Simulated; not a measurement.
## A crystal of composition Nb2Cl10 at more than one level of theory

Plane-wave PAW calculations, scalar-relativistic unless spin-orbit coupling is named; Γ-centred meshes, relaxations with the symmetry kept. Pressure is positive in compression. No spin polarisation at the first level.

Settings: cutoff 420 eV, Γ-centred mesh 2×2×4 on the computed 36-atom cell, Gaussian smearing of 0.02 eV; no spin polarisation.

Structure relaxed with PBE+D3(BJ):

Space group C2/m (No. 12). a = 18.454 Å, b = 17.862 Å, c = 5.847 Å, α = 90.00°, β = 90.51°, γ = 90.00°
| atom | site | symmetry | x | y | z |
| --- | --- | --- | --- | --- | --- |
| Nb | 4g | 2 | 0.5000 | 0.6107 | 0.0000 |
| Nb | 8j | 1 | 0.3332 | 0.1108 | 0.5148 |
| Cl | 8j | 1 | 0.1014 | 0.0973 | 0.7718 |
| Cl | 4i | m | 0.0517 | 0.0000 | 0.2273 |
| Cl | 8j | 1 | 0.3890 | 0.1910 | 0.2711 |
| Cl | 4i | m | 0.3850 | 0.0000 | 0.2910 |
| Cl | 8j | 1 | 0.4346 | 0.0976 | 0.7488 |
| Cl | 4i | m | 0.2816 | 0.0000 | 0.7392 |
| Cl | 8j | 1 | 0.5559 | 0.6912 | 0.2455 |
| Cl | 8j | 1 | 0.2774 | 0.1911 | 0.7579 |
| Cl | 8j | 1 | 0.2318 | 0.0973 | 0.2813 |

```json
{"level": "PBE+D3(BJ)", "cell": "relaxed", "cutoff (eV)": "420", "k mesh": "2×2×4", "primitive cell": "a = 12.84 Å, b = 12.84 Å, c = 5.85 Å, α = 90.37°, β = 90.37°, γ = 88.13°", "V (Å³/atom)": "26.8", "P (GPa; residual where relaxed)": "0.00", "gap on mesh (eV)": "2.19"}
{"level": "PBE", "cell": "relaxed", "cutoff (eV)": "420", "k mesh": "2×2×4", "primitive cell": "a = 13.96 Å, b = 13.96 Å, c = 6.62 Å, α = 90.54°, β = 90.54°, γ = 85.68°", "V (Å³/atom)": "35.7", "P (GPa; residual where relaxed)": "0.00", "gap on mesh (eV)": "2.31"}
```

The volumes differ by 33 %: in a crystal of weakly bound units the cell follows the treatment of dispersion, and a level without it swells.

Cost: 2 runs of about 81 core-minutes in all, on Arm Neoverse V1 (shared hosts).